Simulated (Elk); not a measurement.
**Deep levels in MnPd**

```xyz
2
Lattice="3.1101 0.0000 0.0000 0.0000 3.1101 0.0000 0.0000 0.0000 3.1101" Properties=species:S:1:pos:R:3 pbc="T T T"
Mn    0.0000    0.0000    0.0000
Pd    1.5551    1.5551    1.5551
```

Atoms are numbered in the order listed.

Structure from Materials Project entry mp-1902 (possibly hypothetical), not relaxed further.

Runs of this kind can end on a higher state of the open shell or of the magnetic order, so this needn't be the ground state of the method.

Theory: DFT, PBE, all-electron APW+lo, Dirac cores, scalar-relativistic bands (Elk 11.2.3 with local patches).

Sampling and basis: a Γ-centred 9×9×9 k mesh, Fermi–Dirac smearing of 0.0272 eV, R·Kmax = 8 on the mean sphere radius, lmax = 10, spin-polarised from start moments Mn1 up, ending with a cell moment of 4.34 μB; no run of a second program bears this one out, and levels, gaps and moments can depend on Elk's basis and start.

Levels are Kohn–Sham eigenvalues in eV below the Fermi level. Cores are solved by the Dirac equation on point nuclei, without Breit or QED terms; the bands are scalar-relativistic. These are initial-state values: measured binding energies are usually larger (except deep s levels of the heaviest atoms), while splittings and shifts carry over better.

Mn1 (sphere radius 2.25 bohr, 23.36 e inside): 1s 6421.7, 2s 737.01, 2p1/2 630.25, 2p3/2 619.82
Pd2 (sphere radius 2.44 bohr, 44.74 e inside): 1s 24152.8, 2s 3525.5, 2p1/2 3270.0, 2p3/2 3110.6, 3s 635.41, 3p1/2 534.60, 3p3/2 506.81, 3d3/2 328.39, 3d5/2 322.85

(1) What are the spin–orbit splittings of the core shells of Mn1?

Results:

(1) 2p 10.4 eV.

Time and hardware: the Elk run behind this (2 atoms in its input) took 2.1 min (wall time) on one thread (processor not recorded).
